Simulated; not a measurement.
# What DFT gives for BaMg2Sb2

```yaml
crystal:
  lattice:
    - [2.40369, 4.16331, 0.00000]
    - [-2.40369, 4.16331, 0.00000]
    - [0.00000, 0.00000, 8.16347]
  atoms:
    - { symbol: Mg, position: [0.33330, 0.33340, 0.62470] }
    - { symbol: Mg, position: [0.66670, 0.66660, 0.37530] }
    - { symbol: Sb, position: [0.33330, 0.33340, 0.26800] }
    - { symbol: Sb, position: [0.66670, 0.66660, 0.73200] }
    - { symbol: Ba, position: [0.00000, 0.00000, 0.00000] }
```

Method: PBE, no spin polarisation; PAW, plane waves to 420 eV, 6×6×3 Γ-centred mesh, fermi-dirac occupations (width 0.0257 eV), atoms fixed.

Task: Which element gives electrons and which takes them?

Result: Bader charges in e: Ba +1.27, Mg +1.46, Sb -2.10. In the mean Mg gives up most and Sb takes most.

Task: What do density and ELF say about some of the short contacts?

Result: Mg–Sb at 2.91 Å: least valence density 0.16 e/Å³ and ELF 0.12 there, a closed-shell (ionic or weak) contact. Ba–Sb at 3.53 Å: least valence density 0.12 e/Å³ and ELF 0.15 there, a closed-shell (ionic or weak) contact. Ba–Mg at 4.13 Å: least valence density 0.05 e/Å³ and ELF 0.06 there, a closed-shell (ionic or weak) contact. Both are smooth PAW fields, read partly inside the augmentation spheres.

Task: What does the stress say?

Result: The pressure is 0.2 GPa (compression positive), so with the atoms held at these fractions the cell is close to zero pressure.

Task: What is the formation energy?

Result: -0.79 eV an atom against the elements' usual phases (free molecules for gases, crystals otherwise, with no correction for O₂ or N₂), so it is bound against them; other compounds may still compete. Relaxing would lower it.

Task: Metal or insulator? Give the gap.

Result: The gap is 0.89 eV, indirect (the least direct gap found is 1.48 eV). A semilocal functional usually gives too small a gap.

Task: Are the atoms at rest?

Result: Nearly at rest: the largest force is 0.046 eV/Å.

Origin: a database entry at a rescaled volume. Caveats: no spin-orbit coupling, which can shift this gap by tenths of an eV.

Timing: the run behind this (5 atoms in its input) took 41 s of wall time on one thread (processor not recorded). The program was a development build.
